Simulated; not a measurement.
# MgS: from a guess to a relaxed structure

All numbers below come from DFT PBE, scalar-relativistic, plane waves, PAW. Cutoff 420 eV, Gaussian smearing, Γ-centred meshes. Cell and atoms relax first on a coarse mesh and then on a converged one. In between, the cell is made exact in the group found at 0.06 Å. The steps can't lower the symmetry of their start. No spin polarisation.

The cell of MgS is invented: species swapped into a database cell of WC (P-6m2, No. 187), with S on the W sites and Mg on the C sites. Lengths were set from tabulated atomic sizes, so they are only a guess.

```
CELL_PARAMETERS angstrom
3.39088 0.00000 0.00000
-1.69544 2.93659 0.00000
0.00000 0.00000 3.30117
ATOMIC_POSITIONS crystal
Mg 0.66667 0.33333 0.50000
S 0.00000 0.00000 0.00000
```

Energies over the elements count from the elements' standard structures at the same level, with no fitted energy shifts.

Problem. What does it relax into?

Solution. The symmetry stays P-6m2 (No. 187). The end has the tungsten carbide type. The volume per atom grows by 13.5 %, from 16.4 to 18.6 Å³. The shortest distance goes from 2.56 Å (Mg–S) to 2.66 Å (Mg–S). The energy falls by about 0.09 eV/atom (the start's value is from the coarse mesh). Conventional cell: a = 3.610 Å, c = 3.305 Å. Mg has 6 S at 2.66 Å; S is surrounded by 6 Mg at 2.66 Å.

```
CELL_PARAMETERS angstrom
3.60999 0.00000 0.00000
-1.80500 3.12635 0.00000
0.00000 0.00000 3.30495
ATOMIC_POSITIONS crystal
Mg 0.66667 0.33333 0.50000
S 0.00000 0.00000 0.00000
```

Problem. How does it come out in energy, and is it a metal?

Solution.

| Property | Result |
| --- | --- |
| Formation energy | −1.195 eV/atom |
| Gap on the 12×12×8 mesh of the 2-atom cell | 1.15 eV |

The last run used Gaussian smearing of 0.02 eV. Kohn–Sham gaps at this level usually fall short of measured ones. The reference form of S is held partly by dispersion forces, which this level lacks. Symmetry constrained the relaxation, so the result can be a saddle point. In all, the 3 runs took 9.1 s on 1 thread of Intel(R) Xeon(R) 6975P-C (Granite Rapids) (shared host). Another cell of MgS relaxed alike, in Fm-3m (a cell as deposited in COD), lies 249 meV/atom lower, so this cell isn't the stable form at this level.
